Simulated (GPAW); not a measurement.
# Ta2Se (P4/nmm) in GPAW: a series of runs, part 2 of 2

GPAW 26.7.0. The steps go on from the part before.

## (4) Equation of state, LDA

Contents of run.py:

```python
from ase import Atoms
from ase.eos import EquationOfState
from ase.io import Trajectory
from ase.units import GPa
from gpaw import GPAW, PW

atoms = Atoms(['Ta', 'Ta', 'Ta', 'Ta', 'Se', 'Se'],
              cell=[[3.375, 0.0, 0.0],
                    [0.0, 3.375, 0.0],
                    [0.0, 0.0, 9.832]],
              scaled_positions=[[0.0, 0.5, 0.9224],
                                [0.5, 0.0, 0.0776],
                                [0.0, 0.5, 0.2447],
                                [0.5, 0.0, 0.7553],
                                [0.0, 0.5, 0.6335],
                                [0.5, 0.0, 0.3665]],
              pbc=True)

traj = Trajectory('eos.traj', 'w')
volumes, energies = [], []
for x in [0.94, 0.96, 0.98, 1.0, 1.02, 1.04, 1.06]:
    a = atoms.copy()
    a.set_cell(atoms.cell * x**(1 / 3), scale_atoms=True)
    calc = GPAW(mode=PW(600),
                xc='LDA',
                kpts={'size': (5, 5, 2), 'gamma': True},
                occupations={'name': 'fermi-dirac', 'width': 0.05},
                nbands=56,
                convergence={'density': 1e-05, 'energy': 1e-05},
                maxiter=150,
                txt=f'eos-{x:.2f}.txt')
    a.calc = calc
    energies.append(a.get_potential_energy(force_consistent=True))
    volumes.append(a.get_volume())
    p = -a.get_stress()[:3].mean() / GPa
    calc.write(f'eos-{x:.2f}.gpw')
    traj.write(a)
    print(f'{x:.2f} {volumes[-1]:10.4f} A^3 {energies[-1]:14.6f} eV {p:9.3f} GPa', flush=True)

v0, e0, B = EquationOfState(volumes, energies, eos='birchmurnaghan').fit()
print(f'V0 = {v0:.4f} A^3, E0 = {e0:.6f} eV, B0 = {B / GPa:.2f} GPa')
```

Potentials or basis: the program's PAW data sets (release 1.2.1) made for this functional, pw.

Run with:

```console
$ OMP_NUM_THREADS=1 python run.py
```

The program printed:

```text
__  _  _
 | _ |_)|_||  |
 |__||  | ||/\| - 26.7.0

Input parameters:
  mode=PW(ecut=600.0),
  convergence={'density': 1e-05, 'energy': 1e-05},
  kpts=MonkhorstPack(size=(5, 5, 2), gamma=True),
  maxiter=150,
  nbands=56,
  occupations=Occupations(name='fermi-dirac', width=0.05),
  xc=XC(name='LDA')

Diagonalizing LCAO Hamiltonian
Converting LCAO to pw mode
   .-------.
  /|       |
 *Ta       |
 | |       |
 | |       |
 |Se Ta    |
 | |       |
 | |       |
 | |       |
 | |       |
 |Ta Se    |
 | |       |
 | .-------.
 |/  Ta   /
 *-------*

Atoms  # Å, Bohr magnetons
|   | symbol |        x |        y |        z |    initial magnetic moments |
|---|--------|----------|----------|----------|-----------------------------|
| 0 |     Ta | 0.000000 | 1.653052 | 8.883902 | ( 0.0000,  0.0000,  0.0000) |
| 1 |     Ta | 1.653052 | 0.000000 | 0.747388 | ( 0.0000,  0.0000,  0.0000) |
| 2 |     Ta | 0.000000 | 1.653052 | 2.356777 | ( 0.0000,  0.0000,  0.0000) |
| 3 |     Ta | 1.653052 | 0.000000 | 7.274514 | ( 0.0000,  0.0000,  0.0000) |
| 4 |     Se | 0.000000 | 1.653052 | 6.101423 | ( 0.0000,  0.0000,  0.0000) |
| 5 |     Se | 1.653052 | 0.000000 | 3.529868 | ( 0.0000,  0.0000,  0.0000) |

Unit cell  # Å
| periodic |        x |        y |        z |  lengths |    angles |
|----------|----------|----------|----------|----------|-----------|
|      yes | 3.306103 | 0.000000 | 0.000000 | 3.306103 | 90.000000 |
|      yes | 0.000000 | 3.306103 | 0.000000 | 3.306103 | 90.000000 |
|      yes | 0.000000 | 0.000000 | 9.631291 | 9.631291 | 90.000000 |

[... 127 lines left out ...]

occupation numbers:
  Fermi-Dirac:
    width: 0.0500  # eV

poisson solver:
  ecut: 4800.0  # eV

xc functional:
  name: None

convergence criteria:
- Maximum integral of absolute [dens]ity change: 1e-05 electrons / valence electron
- Maximum [total energy] change in last 3 cyles: 1e-05 eV / valence electron
- Maximum integral of absolute [eigenst]ate change: 4e-08 eV^2 / valence electron
maximum number of iterations: 150

SCF iterations
|iter     | |      energy | eigst |  dens |
|---------|-|-------------|-------|-------|
|iter:   1| |  -58.319946 | +0.24 |       |
|iter:   2| |  -56.202535 | -1.75 | -1.13 |
|iter:   3| |  -55.349689 | -1.67 | -1.27 |
|iter:   4| |  -55.218424 | -2.05 | -1.45 |
|iter:   5| |  -55.039712 | -2.02 | -1.61 |
|iter:   6| |  -55.045017 | -3.50 | -2.17 |
|iter:   7| |  -55.041696 | -3.98 | -2.36 |
|iter:   8| |  -55.041271 | -4.76 | -2.90 |
|iter:   9| |  -55.041280c| -6.09 | -3.60 |
|iter:  10| |  -55.041282c| -7.03 | -4.15 |
|iter:  11| |  -55.041281c| -7.86c| -4.63 |
|iter:  12| |  -55.041281c| -8.25c| -5.19c|

Converged in 12 steps
Energy contributions relative to reference atoms: (reference = -1827723.625608)

Energy contributions:
  Kinetic:          74.548101
  Coulomb:         -69.237433
  Zero:             -1.155308
  External:          0.000000
  Xc:              -59.183689
  Entropy:          -0.025905
  Spinorbit:         0.000000
  ----------------------------
  Free energy:     -55.054234
  Extrapolated:    -55.041281

dipole moment: (-35.967734, -35.967734, 0.000046)  # |e|*Ang

Fermi level: 12.010
Eigenvalues  # (at kpt = [0.000, 0.000, 0.000])
| band index |      eig [eV] | occ [0-2] |
|------------|---------------|-----------|
|          0 |       -56.116 |     2.000 |
|        ... |               |           |
|         22 |         7.749 |     2.000 |
|         23 |         8.415 |     2.000 |
|         24 |         8.716 |     2.000 |
|         25 |         8.716 |     2.000 |
|         26 |         9.313 |     2.000 |
|         27 |         9.313 |     2.000 |
[... 8 lines left out ...]
|         36 |        13.723 |     0.000 |
|         37 |        14.009 |     0.000 |
|        ... |               |           |
|         55 |        25.361 |     0.000 |

No gap
No difference between direct/indirect transitions

Stress tensor  # eV/Ang^3
|         x |         y |         z |
|-----------|-----------|-----------|
| -0.030326 |  0.000000 |  0.000000 |
|  0.000000 | -0.030326 |  0.000000 |
|  0.000000 |  0.000000 | -0.022098 |

# Writing to eos-0.94.gpw (mode='')
```

stdout:

```text
0.94   105.2731 A^3     -55.054234 eV     4.419 GPa
0.96   107.5129 A^3     -55.086795 eV     0.266 GPa
0.98   109.7528 A^3     -55.064335 eV    -3.462 GPa
1.00   111.9926 A^3     -54.992460 eV    -6.807 GPa
1.02   114.2325 A^3     -54.876221 eV    -9.810 GPa
1.04   116.4723 A^3     -54.720229 eV   -12.502 GPa
1.06   118.7122 A^3     -54.528549 eV   -14.916 GPa
V0 = 107.6785 A^3, E0 = -55.086963 eV, B0 = 187.67 GPa
```

eos-0.98.txt:

```text
SCF iterations
|iter     | |      energy | eigst |  dens |
|---------|-|-------------|-------|-------|
|iter:   1| |  -58.133255 | +0.20 |       |
|iter:   2| |  -56.162805 | -1.79 | -1.13 |
|iter:   3| |  -55.367941 | -1.69 | -1.27 |
|iter:   4| |  -55.236121 | -1.97 | -1.44 |
|iter:   5| |  -55.048728 | -2.06 | -1.61 |
|iter:   6| |  -55.054506 | -3.58 | -2.17 |
[... 45 lines left out ...]
|         37 |        13.371 |     0.000 |
|        ... |               |           |
|         55 |        24.040 |     0.000 |

No gap
No difference between direct/indirect transitions

Stress tensor  # eV/Ang^3
|        x |        y |        z |
|----------|----------|----------|
| 0.021387 | 0.000000 | 0.000000 |
| 0.000000 | 0.021387 | 0.000000 |
| 0.000000 | 0.000000 | 0.022043 |

# Writing to eos-0.98.gpw (mode='')
```

What came out:

| Item | Value |
| --- | --- |
| Equilibrium volume | 17.95 Å³/atom |
| Bulk modulus at fixed shape and positions | 188 GPa |
| Pressure derivative of the bulk modulus | 4.2 |

Energy against volume, from the lowest point:
| volume (Å³/atom) | energy (meV/atom) |
| --- | --- |
| 17.546 | 5.43 |
| 17.919 | 0.00 |
| 18.292 | 3.74 |
| 18.665 | 15.72 |
| 19.039 | 35.10 |
| 19.412 | 61.09 |
| 19.785 | 93.04 |

Caveat: the k mesh is coarse (spacing up to 0.37 Å⁻¹), so the values aren't converged; the cell was scaled at fixed shape and fractional positions, which overstates the stiffness of a crystal with free parameters, most of all of layers and chains. The run has no spin-orbit coupling, so splittings on Ta are missing.

## (5) For comparison

An earlier run on the cell as given: functional PBEsol; potentials or basis PAW data sets generated in the run's folder for this functional; cutoff 600 eV; basis pw; k mesh 8 × 8 × 3; occupations fermi-dirac, width 0.05 eV; no spin polarisation.

- Pressure: -2.6 GPa
- Largest force: 0.163 eV/Å
- Band gap on the k mesh: none (metal or under the smearing width)

## (6) The runs side by side

```csv
task,level,potentials or basis,k mesh,band path,band points,mesh quality,pressure (GPa),largest force (eV/Å)
band structure,PBEsol,"PAW data sets generated in the run's folder for this functional, pw",5 × 5 × 2,"GXMGZRAZ,XR,MA",80,coarse,-2.7,0.20
band structure,LDA,"the program's PAW data sets (release 1.2.1) made for this functional, pw",5 × 5 × 2,"GXMGZRAZ,XR,MA",80,coarse,-6.8,0.41
equation of state,LDA,"the program's PAW data sets (release 1.2.1) made for this functional, pw",5 × 5 × 2,-,-,coarse,-,-
single point,PBEsol,"PAW data sets generated in the run's folder for this functional, pw",8 × 8 × 3,-,-,not flagged,-2.6,0.16
```

Alike in all rows: no spin polarisation; cell as given; cutoff (eV) 600; smearing fermi-dirac 0.05 eV.

Caveats: some runs use coarse meshes; spin-orbit coupling is left out, which moves the levels of the heavy elements (some runs); the cell was scaled at fixed shape and fractional positions, which overstates the stiffness of a crystal with free parameters, most of all of layers and chains (some runs).

Total energies depend on the potentials used, so only differences within one code and one set of settings carry meaning.
